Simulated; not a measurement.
Runs of the program on GaAs. It takes space group Imm2 (No. 44, orthorhombic). Conventional cell: a = 4.956 Å, b = 5.263 Å, c = 2.970 Å, α = 90.00°, β = 90.00°, γ = 90.00°. As (site symmetry mm2) is surrounded by 4 Ga at 2.67 to 2.69 Å and 2 As at 2.97 Å. Ga (site symmetry mm2) is surrounded by 4 As at 2.67 to 2.69 Å and 2 Ga at 2.97 Å. Measurements of this composition are mostly on another form, of space group No. 216.

```csv
task,level,spin,cell,k mesh,smearing,points for each segment of the path,gap on the mesh (eV),pressure (GPa),relaxed volume (Å³/atom),largest force (eV/Å)
relaxation of cell and atoms,LDA,off,relaxed,10 × 10 × 10,fermi-dirac 0.05 eV,-,none,0.0,17.81,-
band structure,LDA,"SOC, no magnetisation",as given,7 × 7 × 7,fermi-dirac 0.05 eV,14,none,(b),-,0.03
band structure,PBE,off,as given,10 × 10 × 10,fermi-dirac 0.05 eV,14,none,-0.1,-,0.02
band structure,PBE,"SOC, no magnetisation",as given,7 × 7 × 7,fermi-dirac 0.05 eV,14,none,0.0,-,0.01
band structure,LDA,off,as given,10 × 10 × 10,fermi-dirac 0.05 eV,14,none,-5.6,-,0.03
relaxation of cell and atoms,PBE,off,relaxed,10 × 10 × 10,fermi-dirac 0.05 eV,-,none,0.0,19.28,-
single point,PBE,off,as given,10 × 10 × 10,gaussian 0.011 eV,-,none,-0.1,-,0.01
band structure,PBEsol,off,as given,10 × 10 × 10,fermi-dirac 0.05 eV,14,none,(a),-,0.02
```

Alike in all rows: potentials or basis built-in PAW; cutoff (eV) 420.

Question: Estimate the missing entries.

Answer: (a) -3.8; (b) -5.5.

Caveats: the PAW data sets come from PBE, with cores solved anew for the run's functional, which leaves a small shift of forces and pressure (some runs); the plane-wave basis is chosen anew once the cell has moved, so the energies of steps on either side of that aren't comparable (some runs).

A k mesh can miss the band edges, and rows without SOC leave out spin-orbit coupling on As, Ga.

A gap of «none» marks a metal or a gap under the smearing width.

Cost: 8 timed runs behind this (inputs of 2 atoms) took 6.8 to 73 s of wall time each (median 21 s), on 2 threads of Arm Neoverse V1. Among them: PBE single point, 6.8 s; PBE band structure, 11 s; LDA band structure, 16 s; LDA band structure with spin-orbit coupling, 26 s; LDA cell relaxation, 60 s; PBE cell relaxation, 73 s. Launch command: `dft run input.yaml --threads 2 --pin off --max-ram 5632MiB --backend cpu --events-out ev --progress --plain --runs-dir out`. The times give a sense of scale, and aren't a controlled comparison. The hosts were shared with other jobs. The program was a development build.
